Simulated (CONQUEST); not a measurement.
Crystal: CdSiP2.

```xyz
16
Lattice="5.6872 0.0000 0.0000 0.0000 5.6872 0.0000 0.0000 0.0000 10.4971" Properties=species:S:1:pos:R:3 pbc="T T T"
Cd    0.0216    5.6789   10.4579
Cd    2.8652    2.8353    5.2093
Cd    0.0062    2.8510    2.6371
Cd    2.8498    0.0074    7.8856
P     1.4452    3.9956    9.1924
P     4.2888    1.1520    3.9438
P     1.6263    1.4468    1.2987
P     4.4699    4.2904    6.5472
P     1.4663    4.4992    3.9628
P     4.3099    1.6555    9.2114
P     1.1414    1.4784    6.5506
P     3.9851    4.3221    1.3020
Si    0.0050    2.8665    7.8892
Si    2.8486    0.0229    2.6406
Si    2.8109    2.8242   10.4493
Si    5.6545    5.6678    5.2007
```

The cell is a database's computed one.

The cell isn't the ideal one: atoms moved at random, drawn with an rms of 0.05 Å.

Base run:

* Program: CONQUEST 1.3
* Functional: PBE
* Potentials or basis: PseudoDojo NC PBE, DZP, multi-site functions of range 3 bohr, grid cutoff 120 Ha
* k mesh: 4 × 4 × 2
* Occupations: fermi-dirac, width 0.05 eV
* Spin: no spin polarisation

Its results: band gap on the k mesh 0.88 eV; pressure 11.5 GPa; largest force 3.117 eV/Å.

Q: The run is repeated on the same cell with these changes: potentials or basis from PseudoDojo NC PBE, DZP, multi-site functions of range 3 bohr, grid cutoff 120 Ha to PseudoDojo NC PBE, DZP, multi-site functions of range 8 bohr, grid cutoff 120 Ha. What comes out?

A: Band gap on the k mesh 1.44 eV; pressure 2.8 GPa; largest force 1.185 eV/Å.

Caveats: multi-site functions contract the basis, which raises the energy a little and makes forces and stress less exact; the basis of atomic orbitals isn't converged, which shifts pressures, moduli and gaps; the box holds several primitive cells, so bands are folded and the points are those of the box's own zone (some runs).

A k mesh can miss the band edges.

Of two timed runs behind this (PBE single point), the shorter took 1.7 min of wall time and the longer 1.9 min, on one thread of Intel Xeon Platinum 8488C (Sapphire Rapids). Launch command: `OMP_NUM_THREADS=1 Conquest`. The hosts were shared, so the times are rough.
